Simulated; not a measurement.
# GdBi: how the settings move a single-point run

Question: which choices in the input matter for GdBi?

Computed with an electronic-structure code (reference: DFT, PBE, PAW with the program's default frozen-core files, scalar-relativistic, unless a step's input says otherwise).

### 1 The starting structure

Symmetry: Fm-3m, No. 225, cubic system. The conventional cell has a = 6.388 Å, b = 6.388 Å, c = 6.388 Å, α = 90.00°, β = 90.00°, γ = 90.00°. Gd (site symmetry m-3m) is surrounded by 6 Bi at 3.19 Å. Around Bi (site symmetry m-3m) lie 6 Gd at 3.19 Å.

Coordinates:

```cif
data_structure
_symmetry_space_group_name_H-M 'Fm-3m'
_symmetry_Int_Tables_number 225
_cell_length_a 6.3883
_cell_length_b 6.3883
_cell_length_c 6.3883
_cell_angle_alpha 90.000
_cell_angle_beta 90.000
_cell_angle_gamma 90.000
_cell_volume 260.71
loop_
_atom_site_label
_atom_site_type_symbol
_atom_site_symmetry_multiplicity
_atom_site_Wyckoff_symbol
_atom_site_fract_x
_atom_site_fract_y
_atom_site_fract_z
_atom_site_occupancy
Gd1 Gd 4 a 0.00000 0.00000 0.00000 1
Bi1 Bi 4 b 0.00000 0.00000 0.50000 1
```

### 2 Reference

File input.yaml:

```yaml
crystal:
  lattice:
    - [0.0, -3.1941487437, 3.1941487437]
    - [0.0, 3.1941487437, 3.1941487437]
    - [-6.3882974874, 0.0, 0.0]
  atoms:
    - { symbol: Gd, position: [0.0, 0.0, 0.0] }
    - { symbol: Gd, position: [0.5, 0.5, 0.5] }
    - { symbol: Bi, position: [0.0, 0.0, 0.5] }
    - { symbol: Bi, position: [0.5, 0.5, 0.0] }
kpoints:
  mp_grid: { grid: [7, 7, 5] }
scf:
  occupations: { method: fermi_dirac, width: 0.08 }
hamiltonian:
  xc: pbe
  pseudopotentials: { kind: paw }
output:
  forces: true
  stress: true
  eigenvalues: true
  write_density: true
  write_potential: true
  elf: true
  volumetric_format: npy
```

Launch:

```sh
$ dft run input.yaml --threads 2 --pin off --max-ram 6144MiB --backend cpu --events-out ev --progress --plain --runs-dir out
```

The main lines of its log:

```text
[...]
Basis set: ecut = 420 eV, 2509 PW (Γ), exchange–correlation on 64×64×90 points (8 copies of the dense FFT grid, shifted against one another)
[...]
k-points: 30 of 245
[...]
SCF iter   1: F=—  HF=-43446.643250 eV  |F-HF|=—  |Δ(HF+E_count)|=         —  Δρ=1.15e-2  dr2=1.96e-1  ethr=1.77e-3  ⟨swp⟩=6.4  Hψ=5000  notcnv=0
preconditioner: auto → Kerker (q_TF=auto, 2.436 Å⁻¹)  [metal: Δε(μ)=0.003 eV  Ē_g=12.717 eV  σ=0.080 eV  W_gap=0.01  n_scr=36 (ndim 8)  ℏωp=25.6 eV  f_vac=0.000  D(μ)=74.86/eV (n_scr^D=2372)]
SCF iter   2: F=—  HF=-43446.635973 eV  |F-HF|=—  |Δ(HF+E_count)|=   7.28e-3  Δρ=6.00e-3  dr2=5.70e-2  ethr=2.97e-4  ⟨swp⟩=1.1  Hψ=1594  notcnv=0  defer=2
[...]
SCF iter  12: F=—  HF=-43446.632721 eV  |F-HF|=—  |Δ(HF+E_count)|=   2.73e-7  Δρ=9.20e-5  dr2=3.18e-6  ethr=1.06e-9  ⟨swp⟩=2.0  Hψ=1575  notcnv=0  defer=2
SCF iter  13: F=-43446.632721 eV  HF=-43446.632721 eV  |F-HF|=9.91e-9  |Δ(HF+E_count)|=   3.02e-7  Δρ=7.69e-6  dr2=3.37e-8  ethr=1.52e-10  ⟨swp⟩=9.7  Hψ=11313  notcnv=0
[...]
SCF converged after 13 iterations
Free energy (F): -43446.632721 eV
[...]
E sigma→0 (E₀):  -43445.955467 eV
[...]
Fermi energy:    10.890335 eV
[...]
  P = ⅓ Tr σ = 0.9689 GPa (9.689 kbar)
[...]
```

Wall time 8.9 s (2 threads of Arm Neoverse V1, shared host); peak memory 0.48 GiB.

### 3 Changing settings: preconditioner ldos

input.yaml, as its differences from that of step 2:

```diff
@@ -14,2 +14,3 @@
   occupations: { method: fermi_dirac, width: 0.08 }
+  mixing: { preconditioner: ldos }
 hamiltonian:
@@ -21,5 +22 @@
   eigenvalues: true
-  write_density: true
-  write_potential: true
-  elf: true
-  volumetric_format: npy
```

Launch:

```sh
$ dft run input.yaml --threads 2 --pin off --max-ram 6144MiB --backend cpu --events-out ev --progress --plain --runs-dir out
```

What it wrote, shortened:

```text
band count auto-derived: 45 (N_el = 66.0; filled up to band 33; 40 by the electrons, moments and atoms)
[...]
Pseudopotentials: kind: paw
Pseudopotential: Gd, paw, valence charge 18, recommended cutoff 420 eV (normal)
Pseudopotential: Bi, paw, valence charge 15, recommended cutoff 420 eV (normal)
Functional definition: PBE
[...]
Crystal: 4 atoms, lattice volume = 130.354 Å³
Basis set: ecut = 420 eV, 2509 PW (Γ), exchange–correlation on 64×64×90 points (8 copies of the dense FFT grid, shifted against one another)
Bands: 45, of which v1, the nominal top of the filled ones, is band 33 counted from 1 (32 counted from 0)
Symmetry: 32 space group operations
Space group: Fm-3m (ITA 225), of the structure as read, at distance tolerance 5.1e-5 Å
k-points: 30 of 245
[...]
SCF iter   1: F=—  HF=-43446.643250 eV  |F-HF|=—  |Δ(HF+E_count)|=         —  Δρ=1.15e-2  dr2=1.96e-1  ethr=1.77e-3  ⟨swp⟩=6.4  Hψ=5000  notcnv=0
[...]
SCF iter  14: F=-43446.632721 eV  HF=-43446.632721 eV  |F-HF|=5.64e-8  |Δ(HF+E_count)|=   3.65e-8  Δρ=6.91e-6  dr2=5.97e-8  ethr=1.52e-10  ⟨swp⟩=5.7  Hψ=4765  notcnv=0
[...]
SCF converged after 14 iterations
Free energy (F): -43446.632721 eV
[...]
E sigma→0 (E₀):  -43445.955460 eV
Entropy (-TS):   -1.354521 eV (-338.630 meV/atom)
Fermi energy:    10.890439 eV
[...]
--- Forces (eV/Å), atoms counted from 1 ---
  atom   1  Gd     0.00000000     0.00000000     0.00000000
  atom   2  Gd     0.00000000     0.00000000    -0.00000000
  atom   3  Bi     0.00000000     0.00000000    -0.00000000
  atom   4  Bi     0.00000000     0.00000000    -0.00000000
[...]
--- Stress (GPa, compression-positive) ---
        0.973826       0.000000       0.000000
        0.000000       0.965666       0.000000
        0.000000       0.000000       0.965666
  P = ⅓ Tr σ = 0.9684 GPa (9.684 kbar)
--- Band table (eV; the first three rows and the last of 30) ---
[...]
```

Run time: 7.4 s. Hardware: 2 threads of Arm Neoverse V1, shared host; peak memory 0.47 GiB.

The changed mixing doesn't alter the result here (within 0.5 meV/atom).

### 4 Side by side

```tsv
run	ending	energy change	pressure (GPa)	gap (eV)	force (eV/Å)	cycles	time
reference	converged	0	1.0	0.00	0.00	13	8.9 s
1: preconditioner ldos	converged	0.0 meV/atom	1.0	0.00	0.00	14	7.4 s
```

Times don't compare one to one where runs were asked for different outputs or read a saved state (see the inputs); cycles may leave out searches for a lower state.

Residual by cycle in the longest SCF loop of each run; runs are numbered as in the table. The quantity is the density residual dr2, in eV.

```tsv
cycle	reference	run 1
1	0.196	0.196
2	0.057	0.00803
3	0.137	0.159
5	5.5e-4	4.9e-4
6	1.6e-4	0.00184
7	5.3e-4	1.1e-5
8	2.6e-5	3.8e-6
9	3.2e-6	7.4e-7
10	7.0e-7	3.4e-7
12	3.2e-6	3.3e-6
13	3.4e-8	1.7e-7
14	-	6.0e-8
```

**Reading.** The changed mixing doesn't alter the result here (within 0.5 meV/atom). The reference has no spin polarisation; with Gd present, a magnetic state may lie lower.
